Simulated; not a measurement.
## ZrO: from pressures at one cell to lattice constants

```yaml
crystal:
  lattice:
    - [0.00000, 2.31000, 2.31000]
    - [2.31000, 0.00000, 2.31000]
    - [2.31000, 2.31000, 0.00000]
  atoms:
    - { symbol: Zr, position: [0.00000, 0.00000, 0.00000] }
    - { symbol: O, position: [0.50000, 0.50000, 0.50000] }
```

The geometry is COD entry 9008779, unchecked; take it as a test cell.

All-electron LAPW, scalar-relativistic.

Sampling and basis: a Γ-centred 10×10×10 k mesh, Fermi–Dirac smearing of 0.02 eV, basis error target 0.5 meV/atom, no spin polarisation.

With PBE, a Birch–Murnaghan fit over five volumes gives V0 = 12.13 Å³/atom, B0 = 194.4 GPa and B0′ = 3.64. At the listed cell (12.33 Å³/atom) the functionals give these pressures:

```
functional  P (GPa)
       PBE    -3.01
       LDA   -15.71
    PBEsol   -10.63
    r²SCAN    -5.72
```

Q: Taking the stiffness at this cell, B = B0 + B0′P = 183.4 GPa, to hold for all functionals, estimate each one's zero-pressure volume for this shape.

A: Murnaghan's form from the cell, V0 = V (1 − B0′P/B)^(−1/B0′), gives LDA 11.44, PBEsol 11.70, r²SCAN 11.97 Å³/atom, against 12.13 for PBE; in length, LDA -1.9 %, PBEsol -1.2 %, r²SCAN -0.5 % from PBE. Each functional's own stiffness differs, by 20 to 30 % at times, and the shifts of volume are uncertain by as much.

Q: A second PBEsol run at V/V(cell) = 1.04 gives -16.90 GPa. Use both PBEsol points to improve its estimate.

A: The mean modulus over that step is −ΔP/Δln V = 160 GPa. A Murnaghan curve with the same B0′ through both points has B0 = 210 GPa and V0 = 11.66 Å³/atom, which replaces the first estimate of 11.70.

Cost: 9 timed runs behind this (inputs of 2 atoms) needed 9.1 to 14 s of wall time each (median 10 s), on one thread of Arm Neoverse V2 (where recorded). Some hosts were shared, so the times are rough. The program was a development build.
